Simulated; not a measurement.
Runs of the program on WS2. The cell holds a slab with vacuum, 12 atoms: a = 3.183 Å, b = 3.183 Å, c = 35.181 Å, α = 90.00°, β = 90.00°, γ = 120.00°.

| task | level | cell | k mesh | target pressure (GPa) | points for each segment of the path | gap on the mesh (eV) | relaxed volume (Å³/atom) |
| --- | --- | --- | --- | --- | --- | --- | --- |
| relaxation of cell and atoms | PBE | relaxed | 10 × 10 × 1 | - | - | (a) | (b) |
| relaxation of cell and atoms | PBEsol+D3(BJ) | relaxed | 10 × 10 × 1 | - | - | 0.89 | 22.87 |
| relaxation of cell and atoms | PBE | relaxed to 20 GPa | 7 × 7 × 1 | 20 | - | 0.45 | - |
| band structure | LDA | as given | 10 × 10 × 1 | - | 10 | 1.35 | - |

Alike in all rows: potentials or basis built-in PAW; no spin polarisation; cutoff (eV) 420; smearing fermi-dirac 0.05 eV.

**Question.** Fill in the values left out.

**Answer.** (a) 1.83; (b) 27.75.

Caveats: spin-orbit coupling is left out, which moves the levels of the heavy elements; the plane-wave basis is chosen anew once the cell has moved, so the energies of steps on either side of that aren't comparable (some runs); without dispersion, layers of such crystals drift apart on relaxing, which shifts levels and gaps (some runs); volumes and pressures include the vacuum (some runs); the PAW data sets come from PBE, with cores solved anew for the run's functional, which leaves a small shift of forces and pressure (some runs); the volume moved by over 15 % (some runs); odd divisions of the mesh miss points on the zone boundary, where band edges often lie, so the gap on the mesh can be too wide (some runs).

A k mesh can miss the band edges, and the runs leave out spin-orbit coupling on W.

Wall times with 12 atoms in the input: PBEsol+D3(BJ) cell relaxation, 17 s; LDA band structure, 22 s; PBE cell relaxation (2 runs), 50 to 93 s each. They ran on 4 threads of various Arm Neoverse and Intel Xeon processors. Launch command: `dft run input.yaml --threads 4 --pin off --max-ram 11264MiB --backend cpu --events-out ev --progress --plain --runs-dir out`. Each time covers all that its run computed. The hosts were shared, and the program was a development build.
